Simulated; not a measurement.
# TlInTe$_{2}$: do energies and stresses tell the same story?

Computed with DFT PBEsol, scalar-relativistic, plane waves, PAW.

Cutoff 420 eV; k points 8×8×8 on the computed 8-atom cell (Γ-centred); Gaussian smearing, width 0.02 eV; no spin polarisation.

Relaxed cell: I4/mcm, a = 8.406 Å, b = 8.406 Å, c = 7.130 Å, α = 90.00°, β = 90.00°, γ = 90.00°, 8 atoms in the primitive cell. Whether it is the stable form of this composition wasn't checked.

Energies at zero smearing and pressures from the stress tensor, at volumes with shape and atoms relaxed:
| V (Å³/atom) | E − E(first) (meV/atom) | P (GPa) |
| --- | --- | --- |
| 29.599 | 0.00 | 1.89 |
| 30.544 | -8.04 | 0.84 |
| 31.488 | -10.49 | 0.00 |
| 32.433 | -8.29 | -0.73 |
| 33.377 | -2.29 | -1.31 |

**Question.** Check P = −dE/dV between neighbouring volumes, and get the bulk modulus from the pressures alone.

**Answer.** With 1 eV/Å³ = 160.2 GPa:
```json
{"middle V (Å³/atom)": "30.071", "−ΔE/ΔV (GPa)": "1.364", "mean P (GPa)": "1.367"}
{"middle V (Å³/atom)": "31.016", "−ΔE/ΔV (GPa)": "0.415", "mean P (GPa)": "0.421"}
{"middle V (Å³/atom)": "31.960", "−ΔE/ΔV (GPa)": "-0.374", "mean P (GPa)": "-0.365"}
{"middle V (Å³/atom)": "32.905", "−ΔE/ΔV (GPa)": "-1.018", "mean P (GPa)": "-1.020"}
```

The two differ by 0.01 GPa at most. The mean of two end pressures misses the average over a step by about ΔV² P″/12, up to 0.02 GPa here; with that taken off 0.02 GPa remains. Around V = 31.488 Å³/atom, the two neighbours give B = −V ΔP/ΔV = 31.488 × 1.57 / 1.889 = 26.2 GPa, against B0 = 26.1 GPa from the Birch–Murnaghan fit of the energies.

Spin–orbit coupling is left out, which can shift energies with elements as heavy as these.

Cost: 6 runs of about 26 core-minutes in all, on Arm Neoverse V2 (shared hosts).